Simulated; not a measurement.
Ni₃Si: energy along a strain

Ni₃Si, Pm-3m, a = 3.461 Å. The structure is a COD entry; whether it is the stable form wasn't checked. The program: PBEsol, PAW, 420 eV, Γ-centred 14×14×14 mesh on 4 atoms, Gaussian smearing 0.15 eV; no spin polarisation. Cell vectors (Å): 3.461 0.000 0.000; 0.000 3.461 0.000; 0.000 0.000 3.461. The cell is strained by x per cent times the pattern (0 0 0 0 1 0) in the order xx yy zz yz xz xy (engineering shears), with fractional coordinates held. y is the free energy over the start, V0 = 10.367 Å³/atom. Symmetry makes y even in x.

```
x (%) y (meV/atom)
-6.00         17.35
-3.00          4.31
 0.00          0.00
 0.75          0.27
 1.50          1.08
 2.25          2.42
 3.75          6.74
 4.50          9.72
 5.25             ?
```

**Question.** Fit y = c2 x² + c4 x⁴ to the other rows, get the stiffness along the pattern, and predict the missing energy.

**Answer.** Least squares on the rows shown. y = 0.47765 x² + 0.00011888 x⁴. The clamped-ion stiffness p·C·p = 2 × 4.777 eV × 160.2 / 10.367 Å³ = 148 GPa, which is C55 in these axes (C44 of the cubic crystal). At x = 5.25 the fit asked for gives 13.26 meV/atom. The run gave 13.26 meV/atom, the same to the digits shown.

Cost: 9 runs of about 5 core-minutes in all, on Intel Xeon Platinum 8259CL (Skylake/Cascade Lake) (shared hosts).